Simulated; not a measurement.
## SrZnPF: relaxation

The command:

```bash
dft run input.yaml --threads 2 --pin off --max-ram 2560MiB --backend cpu --events-out ev --progress --plain --runs-dir out
```

Input:

```yaml
crystal:
  lattice:
    - [4.069474, 0.0, 0.0]
    - [0.0, 4.069474, 0.0]
    - [0.0, 0.0, 9.096172]
  atoms:
    - { symbol: Sr, position: [0.25, 0.25, 0.3424] }
    - { symbol: Sr, position: [0.75, 0.75, 0.6576] }
    - { symbol: F, position: [0.25, 0.75, 0.5] }
    - { symbol: F, position: [0.75, 0.25, 0.5] }
    - { symbol: Zn, position: [0.25, 0.75, 0.0] }
    - { symbol: Zn, position: [0.75, 0.25, 0.0] }
    - { symbol: P, position: [0.75, 0.75, 0.1642] }
    - { symbol: P, position: [0.25, 0.25, 0.8358] }
  symmetry: { tolerance: 0.0003 }
kpoints:
  mp_grid: { grid: [6, 6, 3], shift: [0, 0, 0] }
magnetization:
  spin_polarized: false
scf:
  occupations: { method: fermi_dirac }
  lower_state_search: "off"
hamiltonian:
  pseudopotentials: { kind: paw }
  xc: pbe
basis:
  ecutwfc: 420
  fft_grid_basis: typed
relax:
  max_steps: 40
  cell: { p_target: 0.0 }
output:
  forces: true
  stress: true
  eigenvalues: true
  bader: true
  populations: true
  elf: true
  write_potential: true
  volumetric_format: npy
  dos:
    e_range: [-12, 8]
    de: 0.05
    projected: { site_lists: { F: [F], P: [P], Sr: [Sr], Zn: [Zn] } }
checkpoint:
  read: saved_state
```

Origin of the cell: a database entry, scaled a little.

The smearing width isn't typed, so it takes its default of 0.1 eV.

The saved state is a converged single point of the same cell.

Steps («new basis» is an SCF on plane waves selected anew at the same cell):

| step | ΔF (meV/atom) | max force component (eV/Å) | P (GPa) | volume (Å³) | SCF iterations | step was |
| --- | --- | --- | --- | --- | --- | --- |
| 1 | 0.0 | 0.248 | -1.00 | 150.64 | 7 | accepted |
| 2 | -0.3 | 0.277 | 0.29 | 146.92 | 8 | rejected |
| 3 | -1.8 | 0.058 | -0.23 | 149.04 | 10 | accepted |
| 4 | -1.9 | 0.028 | -0.10 | 148.94 | 5 | accepted |
| 5 | -1.9 | 0.015 | -0.05 | 148.84 | 5 | accepted |
| 6 | -1.9 | 0.002 | -0.01 | 148.75 | 6 | accepted |
| 7 | -1.7 | 0.002 | -0.03 | 148.75 | 7 | new basis |

Before:

Space group P4/nmm (No. 129); the run's cell has a = 4.069 Å, b = 4.069 Å, c = 9.096 Å, α = 90.00°, β = 90.00°, γ = 90.00°. Shortest distances: F–Sr 2.49 Å, P–Zn 2.52 Å, F–F 2.88 Å, Zn–Zn 2.88 Å, P–Sr 3.30 Å.

After:

Space group P4/nmm (No. 129); the run's cell has a = 4.047 Å, b = 4.047 Å, c = 9.081 Å, α = 90.00°, β = 90.00°, γ = 90.00°. Shortest distances: F–Sr 2.49 Å, P–Zn 2.50 Å, F–F 2.86 Å, Zn–Zn 2.86 Å, P–Sr 3.29 Å.

```yaml
crystal:
  lattice:
    - [4.04734, 0.00000, 0.00000]
    - [0.00000, 4.04734, 0.00000]
    - [0.00000, 0.00000, 9.08085]
  atoms:
    - { symbol: Sr, position: [0.25000, 0.25000, 0.34062] }
    - { symbol: Sr, position: [0.75000, 0.75000, 0.65938] }
    - { symbol: F, position: [0.25000, 0.75000, 0.50000] }
    - { symbol: F, position: [0.75000, 0.25000, 0.50000] }
    - { symbol: Zn, position: [0.25000, 0.75000, 0.00000] }
    - { symbol: Zn, position: [0.75000, 0.25000, 0.00000] }
    - { symbol: P, position: [0.75000, 0.75000, 0.16152] }
    - { symbol: P, position: [0.25000, 0.25000, 0.83848] }
```

```
Free energy lowered by  : 1.7 meV/atom
Volume change           : -1.25 %
Final pressure          : -0.03 GPa
Relaxation steps listed : 7
```

Caveats: the relaxation held the start's symmetry, so the end may be a saddle point.

It ran for 110 s of wall time on 2 CPU thread(s) of a shared host, from a saved density.
